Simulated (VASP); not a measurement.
# Mn (P6_3/mmc) in VASP: a series of runs

Runs on Mn. Level: PBE. Tasks: single point.

Program: VASP 6.6.1. These are calculated values, not measurements. Logs are shortened: lines on timing, memory, paths and dates and some standing lists are left out, and cuts for length are marked.

## Step 1: The crystal as given

It takes space group P6_3/mmc (No. 194, hexagonal). The conventional cell has a = 2.622 Å, b = 2.622 Å, c = 3.613 Å, α = 90.00°, β = 90.00°, γ = 120.00°. Mn (site symmetry -6m2) has 12 Mn at 2.36 to 2.62 Å as nearest neighbours.

This isn't the form of Mn at room conditions, which is a 58-atom cubic cell.

## Step 2: Single point, PBE

File INCAR:

```
ALGO = Fast
EDIFF = 1E-6
ENCUT = 520
GGA = PE
ISIF = 2
ISMEAR = 0
LASPH = T
LCHARG = F
LREAL = F
LWAVE = F
NBANDS = 20
NELM = 100
PREC = Accurate
SIGMA = 0.15
```

File KPOINTS:

```
k-points
0
Gamma
  24 24 14
```

File POSCAR:

```
Mn
1.0
    2.6219033564      0.0000000000      0.0000000000
   -1.3109516782      2.2706349130      0.0000000000
    0.0000000000      0.0000000000      3.6127736745
Mn
2
Direct
    0.6666666667      0.3333333333      0.7500000000
    0.3333333333      0.6666666667      0.2500000000
```

Potentials or basis: VASP PAW PBE potentials, release 64 (Mn_pv).

Launch:

```sh
$ cat potpaw_PBE.64/Mn_pv/POTCAR > POTCAR
$ mpirun -np 1 vasp_std > vasp.out
```

OUTCAR:

```text
EDIFF = 1E-6
   ENCUT = 520
   GGA = PE
   ISIF = 2
   ISMEAR = 0
   LASPH = T
   LREAL = F
   NELM = 100
   PREC = Accurate

 ion  position               nearest neighbor table
   1  0.667  0.333  0.750-   2 2.36   2 2.36   2 2.36   2 2.36   2 2.36   2 2.36
   2  0.333  0.667  0.250-   1 2.36   1 2.36   1 2.36   1 2.36   1 2.36   1 2.36

  LATTYP: Found a hexagonal cell.
 ALAT       =     2.6219033564
 C/A-ratio  =     1.3779202295

  Lattice vectors:

 A1 = (   2.6219033564,   0.0000000000,   0.0000000000)
 A2 = (  -1.3109516782,   2.2706349130,   0.0000000000)
 A3 = (   0.0000000000,   0.0000000000,   3.6127736745)

Analysis of symmetry for initial positions (statically):
=====================================================================
 Subroutine PRICEL returns:
 Original cell was already a primitive cell.

 Routine SETGRP: Setting up the symmetry group for a
 hexagonal supercell.

 Subroutine GETGRP returns: Found 24 space group operations
 (whereof 12 operations were pure point group operations)
 out of a pool of 24 trial point group operations.

The static configuration has the point symmetry D_3d.
 The point group associated with its full space group is D_6h.

Analysis of symmetry for dynamics (positions and initial velocities):
=====================================================================
 Subroutine PRICEL returns:
 Original cell was already a primitive cell.

 Routine SETGRP: Setting up the symmetry group for a
 hexagonal supercell.

 Subroutine GETGRP returns: Found 24 space group operations
 (whereof 12 operations were pure point group operations)
 out of a pool of 24 trial point group operations.

The dynamic configuration has the point symmetry D_3d.
 The point group associated with its full space group is D_6h.

 Subroutine INISYM returns: Found 24 space group operations
 (whereof 12 operations are pure point group operations),
 and found     1 'primitive' translations

----------------------------------------------------------------------------------------

                                     Primitive cell

  volume of cell :      21.5082

  direct lattice vectors                    reciprocal lattice vectors
     2.621903356  0.000000000  0.000000000     0.381402311  0.220202727  0.000000000
    -1.310951678  2.270634913  0.000000000     0.000000000  0.440405454  0.000000000
     0.000000000  0.000000000  3.612773675     0.000000000  0.000000000  0.276795640

  length of vectors
     2.621903356  2.621903356  3.612773675     0.440405454  0.440405454  0.276795640

  position of ions in fractional coordinates (direct lattice)
     0.666666667  0.333333333  0.750000000
     0.333333333  0.666666667  0.250000000

  ion indices of the primitive-cell ions
   primitive index   ion index
                 1           1
                 2           2

----------------------------------------------------------------------------------------

 KPOINTS: k-points

Automatic generation of k-mesh.
 Grid dimensions read from file:
 generate k-points for:   24   24   14

 Generating k-lattice:

  Cartesian coordinates                     Fractional coordinates (reciprocal lattice)
     0.015891763  0.009175114  0.000000000     0.041666667  0.000000000  0.000000000
     0.000000000  0.018350227  0.000000000     0.000000000  0.041666667  0.000000000
     0.000000000  0.000000000  0.019771117     0.000000000  0.000000000  0.071428571

  Length of vectors
     0.018350227  0.018350227  0.019771117

  Shift w.r.t. Gamma in fractional coordinates (k-lattice)
     0.000000000  0.000000000  0.000000000

 Subroutine IBZKPT returns following result:
 ===========================================

 Found    488 irreducible k-points:

 Following reciprocal coordinates:
            Coordinates               Weight
  0.000000  0.000000  0.000000      1.000000
  0.041667  0.000000  0.000000      6.000000
  0.083333 -0.000000  0.000000      6.000000
  0.125000  0.000000  0.000000      6.000000
  0.166667  0.000000  0.000000      6.000000
  0.208333  0.000000  0.000000      6.000000
[... 16 lines left out ...]
  0.416667  0.041667  0.000000     12.000000
  0.458333  0.041667  0.000000     12.000000
 [... further k-points ...]
   k-points           NKPTS =    488   k-points in BZ     NKDIM =    488   number of bands    NBANDS=     20
   number of dos      NEDOS =    301   number of ions     NIONS =      2
   total plane-waves  NPLWV =  11200
   dimension x,y,z NGX =    20 NGY =   20 NGZ =   28
   dimension x,y,z NGXF=    40 NGYF=   40 NGZF=   56
   ions per type =               2
   NGX,Y,Z   is equivalent  to a cutoff of  12.68, 12.68, 12.88 a.u.
   NGXF,Y,Z  is equivalent  to a cutoff of  25.36, 25.36, 25.77 a.u.
 SYSTEM =  unknown system
   PREC   = accura    normal or accurate (medium, high low for compatibility)
   ISTART =      0    job   : 0-new  1-cont  2-samecut
   ICHARG =      2    charge: 1-file 2-atom 10-const
   ISPIN  =      1    spin polarized calculation?
   LNONCOLLINEAR =      F non collinear calculations
   LSORBIT =      F    spin-orbit coupling
   LASPH  =      T    aspherical Exc in radial PAW
   ENCUT  =  520.0 eV  38.22 Ry    6.18 a.u.   4.88  4.88  6.72*2*pi/ulx,y,z
   NELM   =    100;   NELMIN=  2; NELMDL= -5     # of ELM steps
   EDIFF  = 0.1E-05   stopping-criterion for ELM
[... 8 lines left out ...]
   TEBEG  =    0.0;   TEEND  =   0.0 temperature during run
   PSTRESS=    0.0 pullay stress
   NELECT =      26.0000    total number of electrons
   NUPDOWN=      -1.0000    fix difference up-down
   EMIN   =  10.00;   EMAX   =-10.00  energy-range for DOS
   EFERMI =   0.00;   METHOD = LEGACY
   ISMEAR =     0;   SIGMA  =   0.15  broadening in eV -4-tet -1-fermi 0-gaus
   EFERMI_NEDOS =   21; number of points for ismear=-14 and -15
   IALGO  =     68    algorithm
   IMIX   =      4    mixing-type and parameters
     AMIX     =   0.40;   BMIX     =  1.00
     AMIX_MAG =   1.60;   BMIX_MAG =  1.00
  volume/ion in A,a.u.               =      10.75        72.57
  Fermi-wavevector in a.u.,A,eV,Ry     =   1.743938  3.295565 41.379665  3.041320
  Thomas-Fermi vector in A             =   2.815914
   LORBIT       =      0    0 simple, 1 ext, 2 COOP (PROOUT), +10 PAW based schemes
   GGA     = PE    functional components
   LHFCALC =     F    Hartree Fock is set to
   AEXX    =    0.0000 exact exchange contribution
   IVDW    =     0    specifies the selected vdW correction
   LEPSILON=     F    determine dielectric tensor
   LRPA    =     F    only Hartree local field effects (RPA)
 non-spin polarized calculation
 RMM-DIIS sequential band-by-band and
 Gauss-broadening in eV      SIGMA  =   0.15
  energy-cutoff  :      520.00
  volume of cell :       21.51
 maximum number of plane-waves:       594
 NGX is ok and might be reduce to    20

 number of electron      25.9999996 magnetization

 Free energy of the ion-electron system (eV)
  ---------------------------------------------------
  ext. energy  EPLUGINS =         0.00000000
  ---------------------------------------------------
  free energy    TOTEN  =       -17.60144049 eV

  energy without entropy =      -17.55608739  energy(sigma->0) =      -17.57876394

 E-fermi :  10.4919     XC(G=0): -13.9862

 val. band max:       10.4914540587   @ k =   0.1250   0.0000   0.2143
 cond. band min:      10.4921731139   @ k =   0.1250   0.0833   0.0000
 fundamental gap:      0.0007190552
 Fermi energy:        10.4918857038

 k-point     1 :       0.0000    0.0000    0.0000
  band No.  band energies     occupation
      1     -37.9131      2.00000
      2     -37.3502      2.00000
      3     -37.3502      2.00000
      4     -37.1235      2.00000
      5     -37.1235      2.00000
      6     -36.8896      2.00000
[... 12 lines left out ...]
     19      21.9847      0.00000
     20      29.3861      0.00000

 k-point     2 :       0.0417    0.0000    0.0000
  band No.  band energies     occupation
      1     -37.9085      2.00000
      2     -37.3556      2.00000
      3     -37.3530      2.00000
      4     -37.1298      2.00000
      5     -37.1235      2.00000
      6     -36.8929      2.00000
[... 12 lines left out ...]
     19      21.9828      0.00000
     20      29.2767      0.00000

 k-point     3 :       0.0833   -0.0000    0.0000
  band No.  band energies     occupation
      1     -37.8948      2.00000
      2     -37.3717      2.00000
      3     -37.3609      2.00000
      4     -37.1483      2.00000
      5     -37.1235      2.00000
      6     -36.9025      2.00000
[... 12 lines left out ...]
     19      21.9772      0.00000
     20      28.8030      0.00000

 k-point     4 :       0.1250    0.0000    0.0000
  band No.  band energies     occupation
      1     -37.8725      2.00000
      2     -37.3973      2.00000
      3     -37.3734      2.00000
      4     -37.1774      2.00000
      5     -37.1240      2.00000
      6     -36.9185      2.00000
[... 12 lines left out ...]
     19      21.9674      0.00000
     20      27.7428      0.00000

 k-point     5 :       0.1667    0.0000    0.0000
  band No.  band energies     occupation
      1     -37.8422      2.00000
      2     -37.4311      2.00000
      3     -37.3891      2.00000
      4     -37.2147      2.00000
      5     -37.1249      2.00000
      6     -36.9405      2.00000
[... 12 lines left out ...]
     19      21.9477      0.00000
     20      26.3299      0.00000

 k-point     6 :       0.2083    0.0000    0.0000
  band No.  band energies     occupation
      1     -37.8049      2.00000
      2     -37.4709      2.00000
      3     -37.4070      2.00000
      4     -37.2574      2.00000
      5     -37.1265      2.00000
      6     -36.9681      2.00000
[... 12 lines left out ...]
     19      21.8896      0.00000
     20      24.8588      0.00000

 k-point     7 :       0.2500    0.0000    0.0000
  band No.  band energies     occupation
      1     -37.7618      2.00000
      2     -37.5143      2.00000
      3     -37.4256      2.00000
      4     -37.3022      2.00000
      5     -37.1287      2.00000
      6     -37.0008      2.00000
[... 12 lines left out ...]
     19      21.6557      0.00000
     20      23.5800      0.00000
[... 277 lines left out ...]
 k-point    20 :       0.2917    0.0417    0.0000
  band No.  band energies     occupation
      1     -37.6872      2.00000
      2     -37.5789      2.00000
      3     -37.4596      2.00000
      4     -37.3623      2.00000
      5     -37.1360      2.00000
      6     -37.0596      2.00000
[... 12 lines left out ...]
     19      20.2887      0.00000
     20      22.8400      0.00000

 k-point    21 :       0.3333    0.0417    0.0000
  band No.  band energies     occupation
      1     -37.6377      2.00000
      2     -37.6181      2.00000
      3     -37.4744      2.00000
      4     -37.3989      2.00000
      5     -37.1390      2.00000
      6     -37.1000      2.00000
[... 12 lines left out ...]
     19      20.8200      0.00000
     20      22.8933      0.00000

 k-point    22 :       0.3750    0.0417    0.0000
  band No.  band energies     occupation
      1     -37.6504      2.00000
      2     -37.5909      2.00000
      3     -37.4854      2.00000
      4     -37.4290      2.00000
      5     -37.1416      2.00000
      6     -37.1395      2.00000
[... 12 lines left out ...]
     19      21.8180      0.00000
     20      23.0729      0.00000

 k-point    23 :       0.4167    0.0417    0.0000
  band No.  band energies     occupation
      1     -37.6735      2.00000
      2     -37.5519      2.00000
      3     -37.4920      2.00000
      4     -37.4511      2.00000
      5     -37.1732      2.00000
      6     -37.1435      2.00000
[... 12 lines left out ...]
     19      22.7489      0.00000
     20      23.2898      0.00000

 k-point    24 :       0.4583    0.0417    0.0000
  band No.  band energies     occupation
      1     -37.6855      2.00000
      2     -37.5287      2.00000
      3     -37.4946      2.00000
      4     -37.4633      2.00000
      5     -37.1938      2.00000
      6     -37.1445      2.00000
[... 12 lines left out ...]
     19      23.4529      0.00000
     20      23.5980      0.00000

 [... further k-points ...]
[... 5 lines left out ...]
  --------------------------------------------------------------------------------------
  -------------------------------------------------------------------------------------
  Total       -1.0576823     -1.0576823      3.7144632      0.0000000      0.0000000     -0.0000000
  in kB      -78.7881772    -78.7881772    276.6953762      0.0000000      0.0000000     -0.0000000
  external PRESSURE =      39.7063406 kB  Pullay stress =       0.0000000 kB

 VOLUME and BASIS-vectors are now :
 -----------------------------------------------------------------------------
  energy-cutoff  :      520.00
  volume of cell :       21.51
      direct lattice vectors                 reciprocal lattice vectors
     2.621903356  0.000000000  0.000000000     0.381402311  0.220202727  0.000000000
    -1.310951678  2.270634913  0.000000000     0.000000000  0.440405454  0.000000000
     0.000000000  0.000000000  3.612773675     0.000000000  0.000000000  0.276795640

 POSITION                                       TOTAL-FORCE (eV/Angst)
 -----------------------------------------------------------------------------------
      1.31095      0.75688      2.70958         0.000000     -0.000000      0.000000
     -0.00000      1.51376      0.90319        -0.000000      0.000000      0.000000
 -----------------------------------------------------------------------------------
    total drift:                               -0.000000      0.000000     -0.000000

  FREE ENERGIE OF THE ION-ELECTRON SYSTEM (eV)
  ---------------------------------------------------
  free  energy   TOTEN  =       -17.6014404915 eV

  energy  without entropy=      -17.5560873889  energy(sigma->0) =      -17.57876394
```

Run time: 3.7 min. Hardware: 1 thread of AMD EPYC 7R43 (Zen 3), shared host; peak memory 0.22 GiB.

What came out:

- Free energy: -17.6014 eV
- Pressure: 4.0 GPa
- Band gap on the k mesh: none (metal or under the smearing width)

Levels at points of the mesh, in eV from the Fermi level:
```
           k point  band 11  band 12  band 13  band 14  band 15  band 16
(0.00, 0.00, 0.00)    -0.80    -0.80    -0.47    -0.47     0.08     1.62
(0.50, 0.00, 0.00)    -1.99    -0.30     0.24     1.10     1.59     2.34
(0.00, 0.00, 0.50)    -1.66    -1.66    -0.77    -0.77     1.32     1.32
(0.50, 0.00, 0.50)    -0.31    -0.31     0.66     0.66     1.45     1.45
```

Caveat: the run has no spin polarisation. Spin polarisation is off, so any magnetic state and its effect on volume and gap are missing.

## Step 3: Single point, PBE

This run uses another cell than the first one, of the same volume but with other edges.

File INCAR:

```
PREC = Accurate
ENCUT = 520
EDIFF = 1E-6
ISMEAR = 0
SIGMA = 0.15
LREAL = False
LASPH = True
NELM = 100
ALGO = Fast
ISIF = 2
LWAVE = False
LCHARG = True
GGA = PE
LELF = True
LVHAR = True
NBANDS = 20
```

File KPOINTS:

```
Automatic mesh
0
Gamma
  24 24 14
```

File POSCAR:

```
Mn
1.0
    2.2756660860      0.0000000000      0.0000000000
   -1.1378330430      1.9707846411      0.0000000000
    0.0000000000      0.0000000000      4.7957555718
Mn
2
Direct
    0.6666666667      0.3333333333      0.7500000000
    0.3333333333      0.6666666667      0.2500000000
```

Potentials or basis: VASP PAW PBE potentials, release 64 (Mn_pv).

Launch:

```sh
$ cat potpaw_PBE.64/Mn_pv/POTCAR > POTCAR
$ mpirun -np 1 vasp_std > vasp.out
```

Run time: 4.3 min. Hardware: 1 thread of AMD EPYC 7R43 (Zen 3), shared host; peak memory 0.22 GiB.

Results (log left out):

```
Free energy            : -16.8189 eV
Pressure               : 18.6 GPa
Band gap on the k mesh : none (metal or under the smearing width)
```

Stress tensor (GPa, compression positive):
```
 46.75   0.00   0.00
  0.00  46.75   0.00
  0.00   0.00 -37.65
```

Levels at points of the mesh, in eV from the Fermi level:
```
           k point  band 9  band 10  band 11  band 12  band 13  band 14  band 15  band 16  band 17  band 18
(0.00, 0.00, 0.00)   -3.10    -2.17    -1.14    -1.14    -1.00    -1.00     0.92     0.92     1.43     1.43
(0.50, 0.00, 0.00)   -4.27    -2.45    -1.19    -0.50    -0.18     1.11     2.61     2.65     3.60     5.82
(0.00, 0.00, 0.50)   -3.17    -3.17    -1.09    -1.09    -1.09    -1.09     1.20     1.20     1.20     1.20
(0.50, 0.00, 0.50)   -3.67    -3.67     0.43     0.43     0.58     0.58     2.63     2.63     3.14     3.14
```

Caveat: so large a pressure means that the cell lies far from this level's equilibrium, or that cutoff or potentials fall short; the run has no spin polarisation.
